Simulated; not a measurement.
**MgZnO2 under changes of volume**

One of the cells (9.921 Å³/atom); the others are scaled copies at fixed shape and fractional positions:

```
Zn Mg O
1.0
     1.52181    0.87862    4.94647
    -1.52181    0.87862    4.94647
     0.00000   -1.75724    4.94647
Zn Mg O
1 1 2
Direct
  0.50000 0.50000 0.50000
  0.00000 0.00000 0.00000
  0.74709 0.74709 0.74709
  0.25291 0.25291 0.25291
```

The cell comes from a database or a generator and needn't be the stable form of this composition.

- Program: an electronic-structure code
- Functional: PBEsol
- Potentials or basis: all-electron LAPW, scalar-relativistic
- Cutoff: 320 eV (chosen from the basis error)
- Basis error allowed: 0.002 eV/atom
- k mesh: 10 × 10 × 10
- Occupations: fermi-dirac, width 0.05 eV
- Spin: no spin polarisation

| volume (Å³/atom) | energy over the lowest point (meV/atom) | pressure (GPa) | gap on the mesh (eV) | largest force (eV/Å) |
| --- | --- | --- | --- | --- |
| 9.326 | 2.15 | 3.7 | 2.73 | 0.194 |
| 9.524 | 0.00 | -0.1 | 2.58 | 0.211 |
| 9.722 | 2.27 | -3.5 | 2.45 | 0.225 |
| 9.921 | 8.50 | -6.5 | 2.32 | 0.237 |
| 10.119 | 18.26 | -9.2 | 2.20 | 0.246 |
| 10.318 | ? | ? | ? | ? |
| 10.516 | 46.97 | -13.8 | 1.96 | 0.259 |

Question: What does the run at 10.318 Å³/atom give?

Answer: Energy over the lowest point 31.20 meV/atom; pressure -11.6 GPa; gap on the mesh 2.08 eV; largest force 0.253 eV/Å.

Worked out: A Birch-Murnaghan fit of order 3 (a polynomial in V^(-2/3)) to the other rows has its minimum at 9.52 Å³/atom with B0 = V·E''(V) = 172 GPa and B' = 4.4 at fixed shape and positions, which overstates the stiffness. It gives 31.23 meV/atom at 10.318 Å³/atom, against the run's 31.20, and -dE/dV = -11.6 GPa, against -11.6. A straight line through the other rows of the gap, of slope -6.37 eV per unit of ln V, gives 2.08 eV, against the run's 2.08.

Energies are extrapolated to zero smearing.

A mesh can miss the band edges.

Time and hardware: 7 timed runs behind this (PBEsol single point; inputs of 4 atoms) took 29 to 31 s of wall time each (median 30 s), on 2 threads of Arm Neoverse V1. Launch command: `dft run input.yaml --threads 2 --pin off --max-ram 6144MiB --backend cpu --events-out ev --progress --plain --runs-dir out`. The hosts were shared with other jobs. The program was a development build.
